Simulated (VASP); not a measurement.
TaP:

```xyz
4
Lattice="-1.6625 1.6625 5.7007 1.6625 -1.6625 5.7007 1.6625 1.6625 -5.7007" Properties=species:S:1:pos:R:3 pbc="T T T"
Ta    0.0000    0.0000    8.5463
Ta    1.6625    0.0000    5.6960
P     0.0000    0.0000    1.8974
P     0.0000    1.6625    4.7477
```

The cell is a database's computed one.

Program: VASP 6.6.1. Alike in all runs: task band structure; cell as given; cutoff (eV) 520; smearing fermi-dirac 0.05 eV. Hardware: 1 thread of Intel(R) Xeon(R) Platinum 8488C (Sapphire Rapids), with other jobs on the host.

Task: Order these runs on this cell by their wall time, lowest first.
A. level LDA; potentials or basis VASP PAW LDA potentials, release 64 (Ta_pv, P); spin SOC, no magnetisation; k mesh 6 × 6 × 6; further INCAR settings ALGO = Fast; EDIFF = 1e-07; NBANDS = 46; mesh quality coarse
B. level PBE; potentials or basis VASP PAW PBE potentials, release 64 (Ta_pv, P); spin SOC, no magnetisation; k mesh 6 × 6 × 6; further INCAR settings ALGO = Normal; EDIFF = 1e-06; mesh quality coarse
C. level PBE; potentials or basis VASP PAW PBE potentials, release 64 (Ta_pv, P); spin off; k mesh 11 × 11 × 11; further INCAR settings ALGO = Normal; EDIFF = 1e-06; mesh quality not flagged

Result: C (460 s), B (1100 s), A (3100 s).

Caveats: some runs use coarse meshes.
